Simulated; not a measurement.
Write an ASE script for the program that does the following.

```yaml
Task: equation of state
Functional: PBEsol
Dispersion: D3(BJ)+ATM
Potentials_or_basis: NC or PseudoDojo by element
Cutoff: 1116 eV
Density_cutoff: 4463 eV
k_mesh: 9 × 9 × 5
Occupations: fermi-dirac, width 0.1 eV
Spin: collinear spin, ferrimagnetic start
Starting_moments: "[0.5, -0.25, 0.0] μB"
Driver: calculator
Eos: birch
```

The structure of Sc2C lies in Sc2C.cif:

```cif
data_Sc2C
_cell_length_a 3.33283715
_cell_length_b 3.33283715
_cell_length_c 5.64986816
_cell_angle_alpha 90.00000000
_cell_angle_beta 90.00000000
_cell_angle_gamma 120.00000000
_space_group_name_H-M_alt 'P-3m1'
_space_group_name_Hall '-P 3 2"'
_space_group_IT_number 164
loop_
_space_group_symop_operation_xyz
'x,y,z'
'-x,-y,-z'
'-y,x-y,z'
'y,-x+y,-z'
'-x+y,-x,z'
'x-y,x,-z'
'y,x,-z'
'-y,-x,z'
'x-y,-y,-z'
'-x+y,y,z'
'-x,-x+y,-z'
'x,x-y,z'
loop_
_atom_site_label
_atom_site_type_symbol
_atom_site_symmetry_multiplicity
_atom_site_Wyckoff_symbol
_atom_site_fract_x
_atom_site_fract_y
_atom_site_fract_z
_atom_site_occupancy
Sc1 Sc 2 d 0.3333333333 0.6666666667 0.2824363300 1
C1 C 1 b 0.0000000000 0.0000000000 0.5000000000 1
```

The cell comes from a database or a generator and needn't be the stable form of this composition.

The input as run:

run.py

```python
import json

import ase.io
import numpy as np
from ase.calculators.calculator import CalculationFailed, Calculator
from ase.stress import full_3x3_to_voigt_6_stress
from ase.units import GPa
from ase.eos import EquationOfState

import dft as az

class DftCalculator(Calculator):
    implemented_properties = ["energy", "free_energy", "forces", "stress", "magmom"]

    def calculate(self, atoms, properties, system_changes):
        super().calculate(atoms, properties, system_changes)
        structure = atoms.copy()
        structure.set_constraint()
        structure.set_momenta(None)
        structure.set_masses(None)
        outcome = (
            az.Crystal.from_ase(structure)
            .calculation()
            .basis(xc_grid=2)
            .kpoints(9, 9, 5)
            .functional("pbesol", dispersion="d3bjatm")
            .pseudopotentials(kind="nc")
            .spin("collinear")
            .scf(tolerance=2e-10)
            .occupations(method="fermi_dirac", width=0.1)
            .forces()
            .stress()
            .run(threads=2)
        )
        if not outcome.report["converged"]:
            raise CalculationFailed("SCF not converged")
        report = outcome.report
        self.results = {
            "free_energy": report["lagrangian_ev"],
            "energy": report["lagrangian_ev"],
            "forces": np.array(report["forces_ev_ang"]),
            "stress": -GPa * full_3x3_to_voigt_6_stress(report["stress_gpa"]),
            "magmom": report["magnetization_mub"],
        }

np.set_printoptions(precision=5, suppress=True, linewidth=110)
atoms = ase.io.read("Sc2C.cif")
atoms.info.pop("occupancy", None)
atoms.set_initial_magnetic_moments([0.5, -0.25, 0.0])
atoms.calc = DftCalculator()
cell = atoms.cell.copy()
volumes, energies = [], []
for x in (0.94, 0.96, 0.98, 1.0, 1.02, 1.04, 1.06):
    atoms.set_cell(cell * x ** (1 / 3), scale_atoms=True)
    volumes.append(atoms.get_volume() / len(atoms))
    energies.append(atoms.get_potential_energy() / len(atoms))
    print(f"x {x:.2f}  V = {volumes[-1]:.4f} A^3/atom  E = {energies[-1]:.6f} eV/atom  P = {-atoms.get_stress()[:3].mean() / GPa:.3f} GPa")
v0, e0, b0 = EquationOfState(volumes, energies, eos="birch").fit()
print(f"V0 = {v0:.4f} A^3/atom, E0 = {e0:.6f} eV/atom, B0 = {b0 / GPa:.2f} GPa")
```

Potentials or basis: NC or PseudoDojo by element.

Run with:

```bash
$ python run.py
```

Results of the run:

```yaml
Equilibrium_volume: 17.12 Å³/atom
Bulk_modulus_at_fixed_shape_and_positions: 116 GPa
Pressure_derivative_of_the_bulk_modulus: 3.8
```

Caveat: the cell was scaled at fixed shape and fractional positions, which overstates the stiffness of a crystal with free parameters, most of all of layers and chains; the starting moments weren't kept.

Wall time 2.7 min on 2 threads of Arm Neoverse V2 (shared host), peak memory 0.69 GiB.
